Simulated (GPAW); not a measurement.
A run of GPAW 26.7.0:

File run.py:

```python
from ase import Atoms
from ase.calculators.mixing import SumCalculator
from ase.filters import FrechetCellFilter
from ase.io import write
from ase.optimize import BFGS
from dftd4.ase import DFTD4
from gpaw import GPAW, PW, setup_paths

setup_paths.insert(0, '.')

atoms = Atoms(['Au', 'Ti'],
              cell=[[2.9864759274, 0.0, 0.0],
                    [-1.4932379637, 2.5863640209, 0.0],
                    [0.0, 0.0, 4.554018]],
              scaled_positions=[[0.3333333333, 0.6666666667, 0.5],
                                [0.0, 0.0, 0.0]],
              pbc=True)

calc = GPAW(mode=PW(600),
            xc='PBEsol',
            kpts={'size': (9, 9, 5), 'gamma': True},
            occupations={'name': 'fermi-dirac', 'width': 0.05},
            nbands=24,
            convergence={'density': 1e-05, 'forces': 0.0001},
            maxiter=150,
            txt='gpaw.txt')
atoms.calc = SumCalculator([calc, DFTD4(method='pbesol')])
opt = BFGS(FrechetCellFilter(atoms), trajectory='relax.traj', logfile='-')
done = opt.run(fmax=0.02, steps=60)
calc.write('gs.gpw')
write('result.traj', atoms)
print('Converged:', done)
print('Cell:', atoms.cell.cellpar().round(4))
print('Volume:', round(atoms.get_volume(), 4))
print(atoms.get_scaled_positions().round(5))
```

Potentials or basis: PAW data sets generated in the run's folder for this functional, pw.

Launch:

```bash
$ gpaw-setup -f PBEsol Au Ti
$ OMP_NUM_THREADS=1 python run.py
```

Hardware: 1 thread of Arm Neoverse V2, with other jobs on the host.

Problem. Estimate the wall time of this run.

Solution. Wall time 3.5 min on 1 thread of Arm Neoverse V2, with other jobs on the host, peak memory 0.28 GiB. Counts: scf iterations 103, plane waves 1200, bands 24, k points 36, ion steps 9.
